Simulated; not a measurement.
# InBi: equation of state

An exercise on one series of results from a longer session: the logs are not shown, and one member is left open.

The COD entry's cell or inner coordinates are ideal or old and differ from later refinements, so a difference from it is no clean test against experiment.

Computed with an electronic-structure code (DFT PBE, scalar-relativistic, unless a step's input says otherwise).

## The system as given

Symmetry: P4/nmm, No. 129, tetragonal system. Conventional cell: a = 4.972 Å, b = 4.972 Å, c = 4.830 Å, α = 90.00°, β = 90.00°, γ = 90.00°. Around In (site symmetry -4m2) lie 4 Bi at 3.11 Å and 4 In at 3.52 Å. Bi (site symmetry 4mm) has 4 In at 3.11 Å as nearest neighbours.

As a file:

```
In Bi
1.0
     4.97200    0.00000    0.00000
     0.00000    4.97200    0.00000
     0.00000    0.00000    4.83000
In Bi
2 2
Direct
  0.00000 0.00000 0.00000
  0.50000 0.50000 0.00000
  0.00000 0.50000 0.38550
  0.50000 0.00000 0.61450
```

Atoms are numbered in the order of the input: In1, In2, Bi3, Bi4.

Set-up of the first run:

Contents of input.yaml:

```yaml
crystal:
  lattice:
    - [4.8713655437, 0.0, 0.0]
    - [0.0, 4.8713655437, 0.0]
    - [0.0, 0.0, 4.7322396573]
  atoms:
    - { symbol: In, position: [0.0, 0.0, 0.0] }
    - { symbol: In, position: [0.5, 0.5, 0.0] }
    - { symbol: Bi, position: [0.0, 0.5, 0.3855] }
    - { symbol: Bi, position: [0.5, 0.0, 0.6145] }
kpoints:
  mp_grid: { grid: [8, 8, 9] }
scf:
  occupations: { method: fermi_dirac, width: 0.05 }
hamiltonian:
  xc: pbe
  pseudopotentials: { kind: all_electron, lapw: { basis_error: 0.001 } }
output:
  forces: true
  stress: true
  eigenvalues: true
```

On the command line:

```
$ dft run input.yaml --threads 1 --pin off --max-ram 4096MiB --backend cpu --events-out ev --progress --plain --runs-dir out
```

Among the steps run: Volume × 0.9405, LAPW; Volume × 0.9405, PAW; Volume × 0.9405, crystal datasets; Volume × 0.97, LAPW; Volume × 0.97, PAW; Volume × 1.03, LAPW; Volume × 1.03, PAW; Volume × 1.06, LAPW; Volume × 1.06, PAW; Volume × 1.06, crystal datasets.

One of the session's tables, all rows but one given; the rest of the session is left out.

It belongs to the step «The equation of state». 

```
          method  volume (Å³/atom)  F above the lowest (meV/atom)  pressure (GPa)  largest force (eV/Å)
            LAPW            28.074                           52.3            5.84                 0.515
            LAPW            28.955                              ?               ?                     ?
            LAPW            30.746                            0.8            0.76                 0.203
            LAPW            31.641                            0.0           -0.45                 0.120
             PAW            28.074                           52.0            5.82                 0.514
             PAW            28.955                           25.5            3.86                 0.398
             PAW            30.746                            0.7            0.75                 0.202
             PAW            31.641                            0.0           -0.46                 0.120
crystal datasets            28.074                              –            5.84                 0.515
crystal datasets            31.641                              –           -0.45                 0.120
```

Q: Estimate the row for LAPW, 28.955 from the others.

The run gave: F above the lowest (meV/atom): 25.7; pressure (GPa): 3.88; largest force (eV/Å): 0.399.

Caveats from the session: Shape and positions are held, so a fully relaxed modulus can be lower. Warnings in the runs' records: gradients without spin orbit, crystal datasets made.

Cost: 10 timed runs behind this (inputs of 4 atoms) needed 25 s to 3.5 min of wall time each (median 66 s), on one thread of AMD EPYC (Zen 3). The hosts were shared with other jobs. The program was a development build.
